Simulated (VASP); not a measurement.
# From an unnamed-code input to VASP: LiHF2 (strained database structure)

Unnamed-code input

```yaml
crystal:
  lattice:
    - [2.5291183804, -1.4676188751, -0.2554675952]
    - [2.5291183804, 1.4676188751, -0.2554675952]
    - [-2.9271925868, 0.0, 4.6574027821]
  atoms:
    - { symbol: Li, position: [0.0, 0.0, 0.0] }
    - { symbol: H, position: [0.0, 0.0, 0.5] }
    - { symbol: F, position: [0.1741776015, 0.1741776015, 0.7608162129] }
    - { symbol: F, position: [0.8258223985, 0.8258223985, 0.2391837871] }
kpoints:
  mp_grid: { grid: [10, 10, 6] }
  band_path:
    path:
      - [0.0, 0.0, 0.0]
      - [0.3459425524, -0.3459425524, 0.0]
      - [0.6540574476, 0.3459425524, -1.0]
      - [0.5, 0.5, -1.0]
      - [0.5, 0.5, -0.5]
      - [0.6918294223, 0.3081705777, -0.5]
      - [0.3081705777, -0.3081705777, 0.5]
      - [0.0, 0.0, 0.5]
      - [0.5, 0.0, 0.0]
      - [-0.067708, -0.067708, -0.489583]
    npoints: 1
hamiltonian:
  xc: pbe
scf:
  occupations: { method: fermi_dirac, width: 0.02 }
  n_extra_bands: 5
output:
  forces: true
  stress: true
  eigenvalues: true
```

**Question.** Which VASP files do the same job?

**Answer.** 

INCAR

```
ISMEAR = -1
ISIF = 2
LREAL = .FALSE.
PREC = Accurate
GGA = PE
EDIFF = 1E-7
IBRION = -1
ENCUT = 520
SIGMA = 0.02
LCHARG = .FALSE.
LWAVE = .FALSE.
LASPH = .TRUE.
NSW = 0
NBANDS = 17
NELM = 120
```

KPOINTS

```
KPOINTS created by Atomic Simulation Environment
0
Gamma
10 10 6
0 0 0
```

KPOINTS_OPT

```
special points
10
Reciprocal
0.0000000000 0.0000000000 0.0000000000 1
0.3459425524 -0.3459425524 0.0000000000 1
0.6540574476 0.3459425524 -1.0000000000 1
0.5000000000 0.5000000000 -1.0000000000 1
0.5000000000 0.5000000000 -0.5000000000 1
0.6918294223 0.3081705777 -0.5000000000 1
0.3081705777 -0.3081705777 0.5000000000 1
0.0000000000 0.0000000000 0.5000000000 1
0.5000000000 0.0000000000 0.0000000000 1
-0.0677080000 -0.0677080000 -0.4895830000 1
```

POSCAR

```
Li H  F
 1.0000000000000000
     2.5291183803999999   -1.4676188751000001   -0.2554675952000000
     2.5291183803999999    1.4676188751000001   -0.2554675952000000
    -2.9271925867999999    0.0000000000000000    4.6574027821000001
 Li  H   F
   1   1   2
Cartesian
  0.0000000000000000  0.0000000000000000 -0.0000000000000000
 -1.4635962933999997  0.0000000000000000  2.3287013910500001
 -1.3460240313582310  0.0000000000000000  3.4544340807305018
  3.4770682053582318  0.0000000000000001  0.6920335109694988
```

VASP ran with the recommended PBE PAW datasets (18 valence electrons in the cell). Other inputs would serve too.

```json
{"": "gap between bands v and c", "unnamed code": "8.50 eV", "VASP": "8.47 eV"}
{"": "least direct gap", "unnamed code": "8.71 eV", "VASP": "8.69 eV"}
{"": "pressure", "unnamed code": "5.5 GPa", "VASP": "5.2 GPa"}
{"": "largest force", "unnamed code": "0.11 eV/Å", "VASP": "0.18 eV/Å"}
```

Each program uses its own PAW datasets. VASP's cell holds 18 valence electrons and the unnamed code's 18. The unnamed code's stress includes a Pulay correction; VASP's doesn't.

The PBE single point behind this (4 atoms in its input) took 72 s (wall time) on one MPI rank of Intel Xeon Platinum 8488C. Launch command: `mpirun -np 1 vasp_std`. The host was shared, so the time is rough.
